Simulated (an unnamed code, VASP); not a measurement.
## Two plane-wave programs on NiH

```
CELL_PARAMETERS angstrom
0.00000 1.79270 1.74674
1.79270 0.00000 1.74674
1.79270 1.79270 0.00000
ATOMIC_POSITIONS crystal
Ni 0.00000 0.00000 0.00000
H 0.50000 0.50000 0.50000
```

Change from the starting cell: strain -0.025 along x and y, -0.050 along z, atoms carried along.

Alike in both runs: task single point; functional PBEsol; k mesh 22 × 22 × 22; occupations gaussian, width 0.15 eV; no spin polarisation.

|  | VASP | unnamed code |
| --- | --- | --- |
| version | VASP 6.6.1 | unnamed code |
| potentials or method | VASP PAW PBE potentials, release 64 (Ni, H) | scalar-relativistic, plane waves, PAW |
| plane-wave cutoff (eV) | 520 | 420 |
| valence electrons in the cell | 11 | 19 |

```csv
,VASP,unnamed code,unnamed code less VASP
gap on the k mesh at the Fermi level (eV),none,none,-
pressure (GPa),27.0,26.9,-0.07
largest component of the traceless stress (GPa),3.77,3.75,-0.019
```

A gap of «none» marks a metal or a gap that the smearing closes. The two sets of potentials don't hold the same shells in valence.

Caveats: so large a pressure means that the cell lies far from this level's equilibrium, or that cutoff or potentials fall short (VASP); the potentials were made for another functional, which shifts forces and pressure (VASP). Spin polarisation is off, so any magnetic state and its effect on volume and gap are missing.
